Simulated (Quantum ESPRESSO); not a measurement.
# CsGeBr3 (R3m) in Quantum ESPRESSO: band structure with r2SCAN

Aim: the band structure of CsGeBr3 with r2SCAN.

Everything below comes from runs of Quantum ESPRESSO 7.5. Logs are shortened: lines on timing, memory, paths and dates and some standing lists are left out, and cuts for length are marked.

## 1. Starting point

Symmetry: R3m, No. 160, trigonal system. The conventional cell has a = 7.939 Å, b = 7.939 Å, c = 10.005 Å, α = 90.00°, β = 90.00°, γ = 120.00°. Cs (site symmetry 3m) has 12 Br at 3.97 to 4.09 Å as nearest neighbours. Br (site symmetry m) is surrounded by 1 Ge at 2.55 Å. Around Ge (site symmetry 3m) lie 3 Br at 2.55 Å.

The cell comes from a database or a generator and needn't be the stable form of this composition.

## 2. Band structure, r2SCAN

Contents of pw.in:

```
&CONTROL
  calculation = 'scf'
  prefix = 'pwscf'
  outdir = './tmp'
  pseudo_dir = './pseudo'
  tprnfor = .true.
  tstress = .true.
  disk_io = 'low'
/
&SYSTEM
  ibrav = 0
  celldm(1) = 8
  nat = 5
  ntyp = 3
  ecutwfc = 70
  nbnd = 31
  input_dft = 'r2scan'
  occupations = 'smearing'
  smearing = 'fd'
  degauss = 0.00367493
  nosym = .true.
/
&ELECTRONS
  conv_thr = 1d-08
  electron_maxstep = 120
  mixing_beta = 0.5
/
ATOMIC_SPECIES
Cs   132.9055 Cs_ONCV_PBE-1.2.upf
Br    79.9040 Br_ONCV_PBE-1.2.upf
Ge    72.6300 Ge_ONCV_PBE-1.2.upf
CELL_PARAMETERS alat
  0.9376071828629   0.5413277594167   0.7877722131848
 -0.9376071828629   0.5413277594167   0.7877722131848
  0.0000000000000  -1.0826555188334   0.7877722131848
ATOMIC_POSITIONS crystal
Cs     0.0013040400    0.0013040400    0.0013040400
Br     0.5054724600    0.0286681300    0.5054724600
Br     0.5054724600    0.5054724600    0.0286681300
Br     0.0286681300    0.5054724600    0.5054724600
Ge     0.4770829100    0.4770829100    0.4770829100
K_POINTS automatic
5 5 5 0 0 0
```

Contents of bands.in:

```
&CONTROL
  calculation = 'bands'
  prefix = 'pwscf'
  outdir = './tmp'
  pseudo_dir = './pseudo'
  disk_io = 'low'
  verbosity = 'high'
/
&SYSTEM
  ibrav = 0
  celldm(1) = 8
  nat = 5
  ntyp = 3
  ecutwfc = 70
  nbnd = 31
  input_dft = 'r2scan'
  occupations = 'smearing'
  smearing = 'fd'
  degauss = 0.00367493
  nosym = .true.
/
&ELECTRONS
  conv_thr = 1d-08
  electron_maxstep = 120
  mixing_beta = 0.5
  diago_full_acc = .true.
  startingwfc = 'random'
/
ATOMIC_SPECIES
Cs   132.9055 Cs_ONCV_PBE-1.2.upf
Br    79.9040 Br_ONCV_PBE-1.2.upf
Ge    72.6300 Ge_ONCV_PBE-1.2.upf
CELL_PARAMETERS alat
  0.9376071828629   0.5413277594167   0.7877722131848
 -0.9376071828629   0.5413277594167   0.7877722131848
  0.0000000000000  -1.0826555188334   0.7877722131848
ATOMIC_POSITIONS crystal
Cs     0.0013040400    0.0013040400    0.0013040400
Br     0.5054724600    0.0286681300    0.5054724600
Br     0.5054724600    0.5054724600    0.0286681300
Br     0.0286681300    0.5054724600    0.5054724600
Ge     0.4770829100    0.4770829100    0.4770829100
K_POINTS crystal
60
 0.0000000000  0.0000000000  0.0000000000 1
 0.0714285714  0.0000000000  0.0000000000 1
 0.1428571429  0.0000000000  0.0000000000 1
 0.2142857143  0.0000000000  0.0000000000 1
 0.2857142857  0.0000000000  0.0000000000 1
 0.3571428571  0.0000000000  0.0000000000 1
 0.4285714286  0.0000000000  0.0000000000 1
 0.5000000000  0.0000000000  0.0000000000 1
 0.5000000000  0.0481461809 -0.0481461809 1
 0.5000000000  0.0962923617 -0.0962923617 1
 0.5000000000  0.1444385426 -0.1444385426 1
 0.5000000000  0.1925847235 -0.1925847235 1
 0.5000000000  0.2407309044 -0.2407309044 1
 0.5000000000  0.2888770852 -0.2888770852 1
 0.5000000000  0.3370232661 -0.3370232661 1
 0.5000000000  0.3851694470 -0.3851694470 1
 0.5000000000  0.4333156278 -0.4333156278 1
 0.5000000000  0.4814618087 -0.4814618087 1
 0.5185381913  0.5000000000  0.4814618087 1
 0.5000000000  0.5000000000  0.5000000000 1
 0.4583333333  0.4583333333  0.4583333333 1
 0.4166666667  0.4166666667  0.4166666667 1
 0.3750000000  0.3750000000  0.3750000000 1
 0.3333333333  0.3333333333  0.3333333333 1
 0.2916666667  0.2916666667  0.2916666667 1
 0.2500000000  0.2500000000  0.2500000000 1
 0.2083333333  0.2083333333  0.2083333333 1
 0.1666666667  0.1666666667  0.1666666667 1
 0.1250000000  0.1250000000  0.1250000000 1
 0.0833333333  0.0833333333  0.0833333333 1
 0.0416666667  0.0416666667  0.0416666667 1
 0.0000000000  0.0000000000  0.0000000000 1
 0.0490730904  0.0000000000 -0.0490730904 1
 0.0981461809  0.0000000000 -0.0981461809 1
 0.1472192713  0.0000000000 -0.1472192713 1
 0.1962923617  0.0000000000 -0.1962923617 1
 0.2453654522  0.0000000000 -0.2453654522 1
 0.2944385426  0.0000000000 -0.2944385426 1
 0.3435116331  0.0000000000 -0.3435116331 1
 0.3925847235  0.0000000000 -0.3925847235 1
 0.4416578139  0.0000000000 -0.4416578139 1
 0.4907309044  0.0000000000 -0.4907309044 1
 0.5092690956  0.4907309044  0.0000000000 1
 0.5000000000  0.5000000000  0.0000000000 1
 0.5015448493  0.5015448493  0.0802436348 1
 0.5030896985  0.5030896985  0.1604872696 1
 0.5046345478  0.5046345478  0.2407309044 1
 0.5061793971  0.5061793971  0.3209745391 1
 0.5077242464  0.5077242464  0.4012181739 1
 0.5092690956  0.5092690956  0.4814618087 1
 0.5000000000  0.5000000000  0.5000000000 1
 0.5000000000  0.0000000000  0.0000000000 1
 0.5023172739  0.0613413630  0.0613413630 1
 0.5046345478  0.1226827261  0.1226827261 1
 0.5069518217  0.1840240891  0.1840240891 1
 0.5092690956  0.2453654522  0.2453654522 1
 0.5115863695  0.3067068152  0.3067068152 1
 0.5139036435  0.3680481783  0.3680481783 1
 0.5162209174  0.4293895413  0.4293895413 1
 0.5185381913  0.4907309044  0.4907309044 1
```

Potentials or basis: SG15 PBE 1.2.

On the command line:

```console
> OMP_NUM_THREADS=1 mpirun -n 2 pw.x -nk 2 -in pw.in > pw.out
> OMP_NUM_THREADS=1 mpirun -n 2 pw.x -nk 2 -in bands.in > bands.out
```

pw.out:

```text
This program is part of the open-source Quantum ESPRESSO suite
     for quantum simulation of materials; please cite
         "P. Giannozzi et al., J. Phys.:Condens. Matter 21 395502 (2009);
         "P. Giannozzi et al., J. Phys.:Condens. Matter 29 465901 (2017);
         "P. Giannozzi et al., J. Chem. Phys. 152 154105 (2020);
     in publications or presentations arising from this work. More details at

     IMPORTANT: XC functional enforced from input :
     Exchange-correlation= R2SCAN
                           (   0   0   0   0   0 497 498)
     Any further DFT definition will be discarded
     Please, verify this is what you really want

     K-points division:     npool     =       2
     Subspace diagonalization in iterative solution of the eigenvalue problem:
     a serial algorithm will be used

     G-vector sticks info
     --------------------
     sticks:   dense  smooth     PW     G-vecs:    dense   smooth      PW
     Sum        2551    2551    697                97131    97131   14033

     Using Slab Decomposition

     bravais-lattice index     =            0
     lattice parameter (alat)  =       8.0000  a.u.
     unit-cell volume          =    1228.2962 (a.u.)^3
     number of atoms/cell      =            5
     number of atomic types    =            3
     number of electrons       =        44.00
     number of Kohn-Sham states=           31
     kinetic-energy cutoff     =      70.0000  Ry
     charge density cutoff     =     280.0000  Ry
     scf convergence threshold =      1.0E-08
     mixing beta               =       0.5000
     number of iterations used =            8  plain     mixing
     Exchange-correlation= R2SCAN
                           (   0   0   0   0   0 497 498)

     celldm(1)=   8.000000  celldm(2)=   0.000000  celldm(3)=   0.000000
     celldm(4)=   0.000000  celldm(5)=   0.000000  celldm(6)=   0.000000

     crystal axes: (cart. coord. in units of alat)
               a(1) = (   0.937607   0.541328   0.787772 )
               a(2) = (  -0.937607   0.541328   0.787772 )
               a(3) = (   0.000000  -1.082656   0.787772 )

     reciprocal axes: (cart. coord. in units 2 pi/alat)
               b(1) = (  0.533272  0.307885  0.423134 )
               b(2) = ( -0.533272  0.307885  0.423134 )
               b(3) = ( -0.000000 -0.615770  0.423134 )

     PseudoPot. # 1 for Cs read from file:
     Cs_ONCV_PBE-1.2.upf
     Pseudo is Norm-conserving, Zval =  9.0
     Generated using ONCVPSP code by D. R. Hamann
     Using radial grid of  602 points,  6 beta functions with:
                l(1) =   0
                l(2) =   0
                l(3) =   1
[... 120 lines left out ...]
      default values.

     Initial potential from superposition of free atoms

     starting charge      43.5264, renormalised to      44.0000
     Starting wfcs are random

     Self-consistent Calculation

     iteration #  1     ecut=    70.00 Ry     beta= 0.50
     Davidson diagonalization with overlap
     ethr =  1.00E-02,  avg # of iterations = 13.5

     total energy              =    -262.29408790 Ry
     estimated scf accuracy    <      46.10423963 Ry
[... 61 lines left out ...]
     total energy              =    -262.51639854 Ry
     estimated scf accuracy    <       0.00008161 Ry

     iteration # 11     ecut=    70.00 Ry     beta= 0.50
     Davidson diagonalization with overlap
     c_bands:  1 eigenvalues not converged
     c_bands:  1 eigenvalues not converged
     ethr =  1.85E-07,  avg # of iterations =  7.8

     total energy              =    -262.51651883 Ry
     estimated scf accuracy    <       0.00161348 Ry

     iteration # 12     ecut=    70.00 Ry     beta= 0.50
     Davidson diagonalization with overlap
     ethr =  1.85E-07,  avg # of iterations =  1.4
[... 81 lines left out ...]
     iteration # 24     ecut=    70.00 Ry     beta= 0.50
     Davidson diagonalization with overlap
     ethr =  1.54E-10,  avg # of iterations =  3.5

     End of self-consistent calculation

          k = 0.0000 0.0000 0.0000 ( 12137 PWs)   bands (ev):

   -20.6832 -20.6832 -20.6499 -20.6499 -20.6322 -18.1619 -11.9957 -11.2685
   -11.2685  -4.4732  -4.4704  -4.4704  -3.6246  -0.9050  -0.9050  -0.3239
     1.4525   1.4525   1.5909   1.7258   1.7258   1.7827   7.5732   8.3377
     8.3377   8.5850   8.9948   8.9948   9.9019   9.9019  10.0559
[... 31 lines left out ...]
   -20.6830 -20.6822 -20.6498 -20.6495 -20.6323 -18.1592 -11.8289 -11.4136
   -11.3023  -4.4819  -4.4604  -4.4421  -4.3661  -0.7949  -0.2238   0.5122
     1.0724   1.3267   1.4291   1.5488   1.7708   2.3388   6.5919   8.1089
     9.0609   9.2200   9.5169   9.6608  10.1051  10.6138  10.7743

          k =-0.1067 0.3079-0.0846 ( 12159 PWs)   bands (ev):

   -20.6830 -20.6822 -20.6498 -20.6495 -20.6322 -18.1592 -11.8243 -11.4213
   -11.3007  -4.4736  -4.4570  -4.4427  -4.3637  -0.7965  -0.2825   0.6452
     1.0046   1.3505   1.3968   1.5401   1.7087   2.3733   6.5986   8.1488
     9.0947   9.2468   9.4598   9.7085  10.0642  10.6748  10.8288
[... 24 lines left out ...]
   -20.6828 -20.6819 -20.6498 -20.6493 -20.6323 -18.1582 -11.7448 -11.4249
   -11.3714  -4.6946  -4.4779  -4.4609  -4.4312  -0.7047   0.3426   0.4925
     1.0415   1.2027   1.3671   1.4783   2.0183   2.8278   6.3576   6.4596
     9.0088   9.6835   9.9790  10.4239  10.4352  10.6688  10.7816

          k =-0.2133 0.3695-0.0000 ( 12150 PWs)   bands (ev):

   -20.6828 -20.6819 -20.6498 -20.6493 -20.6323 -18.1582 -11.7400 -11.4379
   -11.3642  -4.6895  -4.4743  -4.4628  -4.4307  -0.7051   0.2476   0.6392
     0.9714   1.2329   1.3608   1.4617   1.9845   2.8511   6.2853   6.5522
     9.0210   9.6623  10.0130  10.3951  10.5098  10.6234  10.8468
[... 108 lines left out ...]
   -20.6827 -20.6822 -20.6497 -20.6494 -20.6323 -18.1586 -11.7860 -11.4181
   -11.3362  -4.6124  -4.4740  -4.4659  -4.4318  -0.5217  -0.0266   0.6108
     0.8581   1.1635   1.5335   1.6884   1.8037   2.4747   6.4737   7.8979
     8.1962   9.2552   9.5900   9.7861  10.4465  10.6496  11.1056

          k = 0.3200-0.0616-0.0846 ( 12159 PWs)   bands (ev):

   -20.6830 -20.6822 -20.6498 -20.6495 -20.6322 -18.1592 -11.8243 -11.4213
   -11.3007  -4.4736  -4.4570  -4.4427  -4.3637  -0.7965  -0.2825   0.6452
     1.0046   1.3505   1.3968   1.5401   1.7087   2.3733   6.5986   8.1488
     9.0947   9.2468   9.4598   9.7085  10.0642  10.6748  10.8289
[... 234 lines left out ...]
   -20.6827 -20.6822 -20.6497 -20.6494 -20.6323 -18.1586 -11.7882 -11.4250
   -11.3259  -4.6207  -4.4729  -4.4661  -4.4343  -0.3485  -0.2476   0.6297
     0.9385   1.1099   1.5457   1.7230   1.7899   2.4706   6.4757   7.9858
     8.0458   9.2955   9.6600   9.6780  10.4411  10.6106  11.0450

     the Fermi energy is     4.4351 ev

!    total energy              =    -262.51651418 Ry
     estimated scf accuracy    <          2.0E-09 Ry
     smearing contrib. (-TS)   =      -0.00000000 Ry
     internal energy E=F+TS    =    -262.51651418 Ry

     The total energy is F=E-TS. E is the sum of the following terms:
     one-electron contribution =    -134.65894793 Ry
     hartree contribution      =      81.56178862 Ry
     xc contribution           =     -38.65174357 Ry
     ewald contribution        =    -170.76761131 Ry

     convergence has been achieved in  24 iterations

     Forces acting on atoms (cartesian axes, Ry/au):

     atom    1 type  1   force =     0.00000001    0.00000042    0.00263289
     atom    2 type  2   force =    -0.00108359    0.00062594    0.00359562
     atom    3 type  2   force =    -0.00000011   -0.00125064    0.00359610
     atom    4 type  2   force =     0.00108389    0.00062434    0.00359598
     atom    5 type  3   force =    -0.00000020   -0.00000005   -0.01342058

     Total force =     0.015183     Total SCF correction =     0.000007

     Computing stress (Cartesian axis) and pressure

          total   stress  (Ry/bohr**3)                   (kbar)     P=       -2.09
  -0.00001523  -0.00000000   0.00000000           -2.24       -0.00        0.00
  -0.00000000  -0.00001523   0.00000000           -0.00       -2.24        0.00
   0.00000000   0.00000000  -0.00001221            0.00        0.00       -1.80

=------------------------------------------------------------------------------=
   JOB DONE.
=------------------------------------------------------------------------------=
```

Run time: 26 min. Hardware: 2 MPI ranks of Intel Xeon Platinum 8488C (Sapphire Rapids), shared host; peak memory 0.76 GiB.

Results:

```yaml
Free_energy: -3571.7191 eV
Pressure: -0.2 GPa
Largest_force: 0.345 eV/Å
Band_gap_along_the_path: 1.53 eV, direct
```

Forces on the atoms (eV/Å):
```
Cs   0.000  0.000  0.068
Br  -0.028  0.016  0.092
Br   0.000 -0.032  0.092
Br   0.028  0.016  0.092
Ge   0.000  0.000 -0.345
```

Levels at the corners of the path, in eV from the valence-band top:
| point | band 19 | band 20 | band 21 | band 22 | band 23 | band 24 | band 25 | band 26 |
| --- | --- | --- | --- | --- | --- | --- | --- | --- |
| Γ | -2.32 | -2.19 | -2.19 | -2.13 | 3.66 | 4.43 | 4.43 | 4.67 |
| L | -2.45 | -2.44 | -2.32 | -1.56 | 2.49 | 5.05 | 5.21 | 5.43 |
| B1 | -1.83 | -1.83 | -1.81 | -0.02 | 1.54 | 1.77 | 1.79 | 5.27 |
| B | -1.83 | -1.83 | -1.81 | -0.02 | 1.54 | 1.77 | 1.79 | 5.27 |
| Z | -1.82 | -1.82 | -1.81 | 0.00 | 1.53 | 1.77 | 1.77 | 5.27 |
| Γ | -2.32 | -2.19 | -2.19 | -2.13 | 3.66 | 4.43 | 4.43 | 4.67 |
| X | -2.54 | -2.50 | -1.83 | -0.76 | 2.03 | 2.22 | 5.09 | 5.88 |
| Q | -2.54 | -2.50 | -1.83 | -0.76 | 2.03 | 2.22 | 5.09 | 5.88 |
| F | -2.54 | -2.50 | -1.83 | -0.76 | 2.02 | 2.22 | 5.09 | 5.88 |
| P1 | -1.83 | -1.83 | -1.81 | -0.01 | 1.54 | 1.77 | 1.78 | 5.27 |
| Z | -1.82 | -1.82 | -1.81 | 0.00 | 1.53 | 1.77 | 1.77 | 5.27 |
| L | -2.45 | -2.44 | -2.32 | -1.56 | 2.49 | 5.05 | 5.21 | 5.43 |
| P | -1.83 | -1.83 | -1.81 | -0.01 | 1.54 | 1.77 | 1.78 | 5.27 |

Caveat: the potentials were made for another functional, which shifts forces and pressure; some levels on the path didn't converge; spin-orbit coupling is left out, which moves the levels of the heavy elements.
